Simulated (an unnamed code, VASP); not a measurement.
CuO (Tenorite) in VASP and in the unnamed code

The input INCAR:

```
SYSTEM = CuO
  ALGO = Normal
  EDIFF = 1E-7
  ENCUT = 520
  GGA = PS
  ISIF = 2
  ISMEAR = -1
  LASPH = .TRUE.
  LCHARG = .FALSE.
  LREAL = .FALSE.
  LWAVE = .FALSE.
  NBANDS = 25
  NELM = 60
  PREC = Accurate
  SIGMA = 0.05
```

The input KPOINTS:

```
k-points
0
G
  10 10 5
  0 0 0
```

Contents of POSCAR:

```
CuO
1.0
    2.3101994985     -1.6881714891      0.0000000000
    2.3101994985      1.6881714891      0.0000000000
   -0.8385391614      0.0000000000      4.9895114286
Cu O
2 2
Direct
    0.5000000000      0.0000000000      0.5000000000
    0.0000000000      0.5000000000      0.0000000000
    0.4184000000      0.5816000000      0.7500000000
    0.5816000000      0.4184000000      0.2500000000
```

File input.yaml:

```yaml
crystal:
  lattice:
    - [2.3101994985, -1.6881714891, 0.0]
    - [2.3101994985, 1.6881714891, 0.0]
    - [-0.8385391614, 0.0, 4.9895114286]
  atoms:
    - { symbol: Cu, position: [0.5, 0.0, 0.5] }
    - { symbol: Cu, position: [0.0, 0.5, 0.0] }
    - { symbol: O, position: [0.4184, 0.5816, 0.75] }
    - { symbol: O, position: [0.5816, 0.4184, 0.25] }
hamiltonian:
  xc: pbesol
  pseudopotentials: { kind: paw }
kpoints:
  mp_grid: { grid: [10, 10, 5] }
scf:
  occupations: { method: fermi_dirac, width: 0.05 }
output:
  forces: true
  stress: true
  eigenvalues: true
  write_density: true
  write_potential: true
  elf: true
  volumetric_format: npy
```

Change from the starting cell: volume scaled by 0.96.

Alike in both runs: task single point; functional PBEsol; k mesh 10 × 10 × 5; occupations fermi-dirac, width 0.05 eV; no spin polarisation.

```csv
,VASP,unnamed code
version,VASP 6.6.1,unnamed code
potentials or method,"VASP PAW PBE potentials, release 64 (Cu, O)",unnamed-code PAW
plane-wave cutoff (eV),520,420
valence electrons in the cell,34,50
```

The unnamed code gave:

- gap on the k mesh at the Fermi level (eV): none
- pressure (GPa): 5.1
- largest component of the traceless stress (GPa): 1.57
- rms of the force components (eV/Å): 0.094

Problem. What did VASP give for the same quantities?

Solution. gap on the k mesh at the Fermi level (eV): none; pressure (GPa): 5.8; largest component of the traceless stress (GPa): 1.65; rms of the force components (eV/Å): 0.076.

Atom by atom the forces differ by 0.018 eV/Å (rms over components). A gap of «none» marks a metal or a gap that the smearing closes. With one functional, cell and mesh, what is left measures potentials, basis and numerics. The two sets of potentials don't hold the same shells in valence.

Caveats: the run has no spin polarisation; semilocal functionals often make such compounds metallic where correlation or magnetic order opens a gap, which also shifts bond lengths; the PAW data sets were made with another functional, which shifts forces and pressure a little (VASP); the pressure holds a Pulay correction of +0.8 GPa for the finite cutoff (unnamed code); the PAW data sets come from PBE, with cores solved anew for the run's functional, which leaves a small shift of forces and pressure (unnamed code).

Cost of the runs:

|  | VASP | unnamed code |
| --- | --- | --- |
| wall time | not given | 11 s |
| run on | 1 core | 1 thread |
| processor | AMD EPYC 9R45 (Zen 5) | Intel Xeon at 2.3 GHz |
| launch command | `mpirun -np 1 vasp_std > vasp.out` | `dft run input.yaml --threads 1 --pin off --max-ram 3584MiB --backend cpu --events-out ev --progress --plain --runs-dir out` |

Each time is that of a single run on a host shared with other jobs, which can slow it. A time includes anything else that the run computed. The unnamed code was a development build. These times show the scale of the cost.
